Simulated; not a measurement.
ZrS (Fm-3m): electronic heat capacity and spin susceptibility from the density of states

Theory: DFT r2SCAN, scalar-relativistic, plane waves, PAW.

Plane waves to 500 eV, a k mesh through Γ of 14×14×14 on the computed 2-atom cell and Gaussian smearing (0.10 eV); no spin polarisation.

Relaxed cell: Fm-3m, a = 5.225 Å, b = 5.225 Å, c = 5.225 Å, α = 90.00°, β = 90.00°, γ = 90.00°, 2 atoms in the primitive cell. Whether it is the stable form of this composition wasn't checked.

The density of states at the Fermi level is 1.219 states/eV in the cell of 2 atoms (1 formula unit; both spins, tetrahedra on a 21×21×21 mesh).

**Question.** What Sommerfeld coefficient and Pauli susceptibility does this give?

**Answer.** Per formula unit N(E_F) = 1.219 states/eV. γ = (π²/3) k_B² N(E_F) N_A = 2.357 mJ/(mol K²) per state/eV, so γ = 2.9 mJ/(mol K²), a mole of formula units. χ_P = μ_B² N(E_F) N_A = 3.23×10⁻⁵ emu/mol per state/eV gives 3.9×10⁻⁵ emu/mol. This is the bare band result: a measured γ of the same phase is as a rule larger by a factor 1 + λ from phonons and spin fluctuations, the spin part of χ is larger by the Stoner factor, and a measured χ also holds orbital and core terms. N(E_F) at one energy is sensitive to the mesh where the density of states has sharp peaks.

Cost: a run of the r2SCAN single point behind this (2 atoms in its input) took 25 s of wall time on one thread of Arm Neoverse V2, with a peak memory of 0.42 GiB. Launch command: `dft run input.yaml --threads 1 --pin off --max-ram 2560MiB --backend cpu --events-out ev --progress --plain --runs-dir out`. The host was shared, and the program was a development build.
